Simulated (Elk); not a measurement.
An Elk run on NbIr with settings drawn from a wide range, so not all are converged; totals and levels move with the basis, and no second program has checked them. Method: DFT, LDA (Perdew-Zunger), all-electron APW+lo, Dirac cores, scalar-relativistic bands with second-variational spin-orbit coupling in Elk 11.2.3 with local patches. Elk's input is in atomic units.

Command: `OMP_NUM_THREADS=1 elk`

```
tasks
  0
  110
  115
  10
  21

xctype
  2

rgkmax
  9

gmaxvr
  16

lmaxapw
  9

lmaxo
  6

lmaxi
  2

nrmtscf
  1.5

nempty
  8

epspot
  1e-06

epsengy
  1e-05

maxscl
  100

swidth
  0.008

stype
  3

lradstp
  4

mixtype
  1

hmaxvr
  4

tforce
  .true.

spinorb
  .true.

sppath
  './'

avec
  5.38637601218 0.00000000000 0.00000000000
  0.00000000000 5.38637601218 0.00000000000
  0.00000000000 0.00000000000 7.29623256718

atoms
  2
  'Nb.in'
  1
  0.500000000000 0.500000000000 0.500000000000   0.000 0.000 0.000
  'Ir.in'
  1
  0.000000000000 0.000000000000 0.000000000000   0.000 0.000 0.000

ngridk
  9 9 7

wplot
  120 100 1
  -0.55 0.3

plot1d
  9 30
  0.0000000000 0.0000000000 0.0000000000
  0.0000000000 0.5000000000 0.0000000000
  0.5000000000 0.5000000000 0.0000000000
  0.0000000000 0.0000000000 0.0000000000
  0.0000000000 0.0000000000 0.5000000000
  0.0000000000 0.5000000000 0.5000000000
  0.5000000000 0.5000000000 0.5000000000
  0.0000000000 0.0000000000 0.5000000000
  0.0000000000 0.5000000000 0.0000000000
```

Muffin-tin radii in the species files: Nb 2.07, Ir 2.23 bohr.

The cell comes from COD entry 1538113, which wasn't checked; take it as a given geometry.

Task: What does the run give?

Result: It refused before any iteration.
```
Error(init0): requested spin-polarised run with spin-unpolarised
 exchange-correlation functional
```

The Elk run behind this (2 atoms in its input) lasted 0.03 s of wall time on one thread (processor not recorded).
